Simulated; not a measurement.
# TaN: the change of largest V_zz and pressure with volume scale

Results calculated with an electronic-structure code, not measured. Periodic Kohn-Sham DFT of a crystal at fixed atoms, scaled to volume_scale times the given cell; pressure positive in compression, energy less spherical unpolarised free atoms, largest_vzz the field gradient of largest size among the nuclei.

The cell before it is scaled or strained (space group P6/mmm, No. 191):
```
TaN
1.0
      5.1850     0.0000     0.0000
     -2.5925     4.4903     0.0000
      0.0000     0.0000     2.9080
Ta N
3 3
Direct
  0.00000 0.00000 0.00000
  0.33333 0.66667 0.50000
  0.66667 0.33333 0.50000
  0.50000 0.00000 0.00000
  0.50000 0.50000 0.00000
  0.00000 0.50000 0.00000
```

Settings of every row: method frozen-core PAW; functional PBE; relativity scalar; k mesh 5x5x8; filling fermi-dirac; smearing width 0.03 eV; wave cutoff 420 eV; paw set soft_2.

Atom start moment: 0 on all atoms.

Limits: field gradient without spin-orbit coupling on heavy atoms; no gap: field gradients move with the k mesh; no spin-orbit coupling on heavy atoms.

| row | volume scale | V (Å³/atom) | largest V_zz (1e21 V/m^2) | pressure (GPa) |
| --- | --- | --- | --- | --- |
| 1 | 0.94 | 10.607 | -46.973 | 34.523 |
| 2 | 0.96 | 10.833 | -46.905 | 25.623 |
| 3 | 0.98 | 11.058 | -46.775 | 17.599 |
| 4 | 0.99 | 11.171 | -46.69 | 13.885 |
| 5 | 1 | 11.284 | ? | ? |
| 6 | 1.01 | 11.397 | -46.481 | 7.005 |
| 7 | 1.02 | 11.51 | -46.357 | 3.821 |
| 8 | 1.04 | 11.735 | -46.089 | -2.076 |
| 9 | 1.06 | 11.961 | -45.784 | -7.397 |

Question: what largest V_zz and pressure should row 5 give?

Worked fit of largest V_zz. Take t = volume scale − 1. The shown rows have t = -0.06, -0.04, -0.02, -0.01, 0.01, 0.02, 0.04, 0.06. Least squares give largest V_zz = −46.5907 + 10.038 × t + 58.9 × t² 1e21 V/m^2; a straight line predicts inner rows, each left out in turn, worse (root mean square 0.067 against 0.0087 1e21 V/m^2). The rows lie off it by 0.008, -0.007, -0.007, -0.005, 0.003, 0.009, 0.006, -0.008 (root mean square 0.0069 1e21 V/m^2), a smooth pattern that one more power would take up: the form is only approximate. The withheld row has t = 0, so the fit gives −46.5907 + 10.038 × (0) + 58.9 × (0)² = -46.591 1e21 V/m^2.

The calculation gave -46.593 1e21 V/m^2. The fit lies 0.002 1e21 V/m^2 (0.17 % of the column's range) above it; its largest miss of a shown row is 0.009 1e21 V/m^2.

Worked fit of pressure. Take u = (V_r/V)^(2/3) − 1 with V_r = 11.284 Å³ an atom, which is twice the finite (Eulerian) strain; such expansions in the strain, on which the Birch-Murnaghan equation of state is built, carry the rest volume and the bulk modulus. The shown rows have u = 0.04211, 0.02757, 0.01358, 0.00673, -0.00662, -0.01313, -0.02579, -0.0381. Least squares give pressure = 10.3559 + 515.689 × u + 1341.87 × u² + 994 × u³ GPa; a parabola predicts inner rows, each left out in turn, worse (root mean square 0.019 against 0.012 GPa). The rows lie off it by -0.002, 0.009, -0.010, -0.003, 0.004, 0.007, -0.008, 0.002 (root mean square 0.0064 GPa). The pressure vanishes at u = -0.0212, or V = 11.65 Å³ an atom, and there the bulk modulus at fixed shape and fractions is B = −V dP/dV = (2/3)(1 + u) dP/du = 300 GPa. Letting shape and atoms relax would as a rule lower it, by much in layered, chain or molecular crystals. The withheld row has u = 0, so the fit gives 10.3559 + 515.689 × (0) + 1341.87 × (0)² + 994 × (0)³ = 10.356 GPa.

The calculation gave 10.356 GPa. The fit meets it to the printed digit.

Run times: 9 timed runs behind this (inputs of 6 atoms) needed 2.6 to 39 s of wall time each (median 3 s), on 2 threads of Arm Neoverse V2 or Intel Xeon at 2.6 GHz (Ice Lake). Launch command: `dft run input.yaml --threads 2 --pin off --max-ram 6144MiB --backend cpu --events-out ev --progress --plain --runs-dir out`. The hosts were shared, and the program was a development build.
